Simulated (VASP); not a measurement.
Write the native input for VASP 6.6.1 that does the following.

* Task: relaxation of cell and atoms
* Functional: revPBE
* Dispersion: D4
* Potentials or basis: VASP PAW PBE potentials, release 64 (Sb, Mg)
* Cutoff: 600 eV
* k mesh: 7 × 7 × 4
* Occupations: fermi-dirac, width 0.05 eV
* Spin: no spin polarisation
* Further INCAR settings: ALGO = Fast; EDIFF = 1e-06; IBRION = 2; EDIFFG = -0.02; NSW = 40; ISIF = 3

The structure of Mg3Sb2 lies in POSCAR:

```
Mg3Sb2
1.0
    4.5820000000      0.0000000000      0.0000000000
   -2.2910000000      3.9681284001      0.0000000000
    0.0000000000      0.0000000000      7.2440000000
Sb Mg
2 3
Direct
    0.6666666667      0.3333333333      0.7650000000
    0.3333333333      0.6666666667      0.2350000000
    0.0000000000      0.0000000000      0.0000000000
    0.6666666667      0.3333333333      0.3700000000
    0.3333333333      0.6666666667      0.6300000000
```

These files were run (other wordings do the same):

INCAR

```
SYSTEM = Mg3Sb2
  PREC = Accurate
  ENCUT = 600
  EDIFF = 1E-6
  ISMEAR = -1
  SIGMA = 0.05
  LREAL = .FALSE.
  LASPH = .TRUE.
  NELM = 80
  ALGO = Fast
  ISIF = 3
  LWAVE = .FALSE.
  LCHARG = .FALSE.
  GGA = RE
  IVDW = 13
  IBRION = 2
  NSW = 40
  EDIFFG = -0.02
```

KPOINTS

```
regular mesh
0
G
  7 7 4
  0 0 0
```

Potentials or basis: VASP PAW PBE potentials, release 64 (Sb, Mg).

Command:

```bash
$ cat potpaw_PBE.64/Sb/POTCAR potpaw_PBE.64/Mg/POTCAR > POTCAR
$ mpirun -np 1 vasp_std > vasp.out
```

Results of the run:

| Property | Result |
| --- | --- |
| Relaxed volume | 25.45 Å³/atom |
| Relaxed cell | a = 4.532 Å, b = 4.532 Å, c = 7.154 Å, α = 90.00°, β = 90.00°, γ = 120.00° |
| Space group after relaxing (to 0.05 Å) | P-3m1 (No. 164) |
| Energy gained by relaxing | 12.8 meV/atom |
| Ionic steps | 6 |
| Pressure after relaxing | 0.0 GPa |
| Largest force after relaxing | 0.017 eV/Å |
| Band gap on the k mesh | 0.25 eV, indirect (least direct gap 1.26 eV) |
| Dispersion energy per atom | -0.471 eV |

Caveat: the PAW data sets were made with another functional, which shifts forces and pressure a little; spin-orbit coupling is left out, which moves the levels of the heavy elements; an odd mesh through Γ misses points on the zone boundary, where band edges often lie.

Wall time 2.5 min on 1 thread of Intel(R) Xeon(R) Platinum 8559C (Emerald Rapids), with other jobs on the host, peak memory 0.35 GiB.
